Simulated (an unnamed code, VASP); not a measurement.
## One calculation of MgSn, two programs

```xyz
2
Lattice="3.3320 0.0000 0.0000 0.0000 3.3320 0.0000 0.0000 0.0000 4.2286" Properties=species:S:1:pos:R:3 pbc="T T T"
Mg    0.0000    0.0000    0.0000
Sn    1.6660    1.6660    2.1143
```

The cell comes from a database or a generator and needn't be the stable form of this composition.

Alike in both runs: task single point; functional PBEsol; k mesh 7 × 7 × 6; occupations fermi-dirac, width 0.15 eV; no spin polarisation.

|  | VASP | unnamed code |
| --- | --- | --- |
| version | VASP 6.6.1 | unnamed code |
| potentials or method | VASP PAW PBE potentials, release 64 (Mg, Sn_d) | plane waves, PAW |
| plane-wave cutoff (eV) | 520 | 500 |
| valence electrons in the cell | 16 | 24 |

|  | VASP | unnamed code | unnamed code less VASP |
| --- | --- | --- | --- |
| pressure (GPa) | -0.6 | -0.5 | +0.11 |
| largest component of the traceless stress (GPa) | 0.70 | 0.72 | +0.016 |

The functional is the same, so the differences come from potentials, cutoffs and numerics. The two sets of potentials don't hold the same shells in valence.

Caveats: the PAW data sets were made with another functional, which shifts forces and pressure a little (VASP).
